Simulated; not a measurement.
SrZn2N2 (P-3m1) from a database of computed structures, relaxed with r2SCAN. It is trigonal, P-3m1 (No. 164); a = 3.527 Å, c = 6.224 Å in the conventional setting, 13.41 Å³ an atom. Sr has 6 N at 2.67 Å; Zn has 4 N at 2.12–2.19 Å; N has 4 Zn at 2.12–2.19 Å and 3 Sr at 2.67 Å.

```yaml
crystal:
  lattice:
    - [3.52738, 0.00000, 0.00000]
    - [-1.76369, 3.05480, 0.00000]
    - [0.00000, 0.00000, 6.22432]
  atoms:
    - { symbol: Sr, position: [0.00000, 0.00000, 0.50000] }
    - { symbol: Zn, position: [0.66667, 0.33333, 0.12860] }
    - { symbol: Zn, position: [0.33333, 0.66667, 0.87140] }
    - { symbol: N, position: [0.66667, 0.33333, 0.77684] }
    - { symbol: N, position: [0.33333, 0.66667, 0.22316] }
```

The questions ask for values computed with a PAW code on this geometry. The values are computed, non-magnetic, and not measurements.

(1) What gap does LDA give, and where are the band edges?

(2) What does PBE give for the gap (12×12×4 mesh)?

(3) How does the gap change from LDA to r2SCAN (12×12×4)?

(4) Roughly how does the cost of the PBE+SOC run (12×12×4) compare with r2SCAN's (12×12×4)?

(5) Relaxed again with PBEsol, is the cell stable at the zone centre, and where do its optical modes lie?

Answers

(1) The LDA gap is direct at Γ: 0.55 eV.

(2) PBE gives a direct gap of 0.56 eV at Γ. The gap differs by +0.02 eV from LDA's.

(3) r2SCAN gives a direct gap of 0.94 eV at Γ. The gap differs by +0.39 eV from LDA's.

(4) About 4 times as much (100 core-seconds against 23 core-seconds, on 4 threads of Arm Neoverse V1, on a shared host).

(5) All optical modes at Γ are real, from 129 to 459 cm⁻¹ without the longitudinal term; this says nothing of other wave vectors. With the long-range field the highest mode reaches 503 cm⁻¹. The program warns that the force constants, and all that is formed from them, aren't settled on this k mesh.

Only the levels marked +SOC include spin-orbit coupling.

Run but not listed, since they were read on a mesh alone, on too coarse a mesh, or into states of the vacuum: HSE06, DDH-PBE0, PBE0, LC-ωPBE.
